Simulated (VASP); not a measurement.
# SnO₂: 2 changes to a working input (charged layer)

SnO₂, sheet, 3 atoms in the cell. PBE; PAW potentials O, Sn_d (PBE set).

This input works:

INCAR.step1:
```
SYSTEM = SnO2
ALGO = Normal
EDIFF = 1E-6
ENCUT = 525
GGA = PE
ISMEAR = 0
KERNEL_TRUNCATION/IDIMENSIONALITY = 2
KERNEL_TRUNCATION/ISURFACE = 3
KERNEL_TRUNCATION/LCOARSEN = .False.
KERNEL_TRUNCATION/LTRUNCATE = .True.
KPAR = 4
LASPH = .True.
LCHARG = .False.
LREAL = .False.
LWAVE = .False.
NELM = 150
PREC = Accurate
SIGMA = 0.05
```

INCAR.step2, as INCAR.step1 but for:
```
+ NELECT = 25.98
```

INCAR.step3 changes the same tag again: NELECT = 25.99.

KPOINTS:
```
Automatic mesh
0
Gamma
  12 12 1
  0 0 0
```

POSCAR:
```
SnO2
1.0
    3.2342423381      0.0000000000      0.0000000000
    1.6171211690      2.8009360267      0.0000000000
    0.0000000000      0.0000000000     16.0246751467
O Sn
2 1
Direct
    0.0000000000      0.0000000000      0.4368263279
    0.6666666667      0.6666666667      0.5631736721
    0.3333333333      0.3333333333      0.5000000000
```

Commands (each step's output is kept before the next begins):
```
cat potpaw_PBE.64/O/POTCAR potpaw_PBE.64/Sn_d/POTCAR > POTCAR
cp INCAR.step1 INCAR
mpirun -np 4 vasp_std > vasp.out
rm WAVECAR CHG
cp INCAR.step2 INCAR
mpirun -np 4 vasp_std > vasp.out
rm WAVECAR CHG
cp INCAR.step3 INCAR
mpirun -np 4 vasp_std > vasp.out
```

Change A:

```
(all steps)
- KERNEL_TRUNCATION/LTRUNCATE = True
- KERNEL_TRUNCATION/IDIMENSIONALITY = 2
- KERNEL_TRUNCATION/ISURFACE = 3
- KERNEL_TRUNCATION/LCOARSEN = False
+ LDIPOL = True
+ IDIPOL = 3
+ DIPOL = 0.5 0.5 0.5
+ AMIN = 0.01
```

Change B:

```
(all steps)
- KERNEL_TRUNCATION/ISURFACE = 3
+ KERNEL_TRUNCATION/ISURFACE = 1
```

How does each of the changed runs end?

## Answer

- A: VASP stops with «LDIPOL = .TRUE. must be selected only for cubic supercells, since the quadrupole corrections are currently only implemented for this specific geometry. Please change your box, or set LDIPOL=.FALSE». LDIPOL on a charged cell that isn't cubic.
- B: The run ends normally, but its results are wrong: energies over the neutral cell off by up to 0.1820 eV. Truncation along an axis in the plane.

ISURFACE names the axis normal to the slab, along which the Coulomb kernel is cut.

The working inputs serve as the yardstick here. Their own meshes and cutoffs needn't be converged.
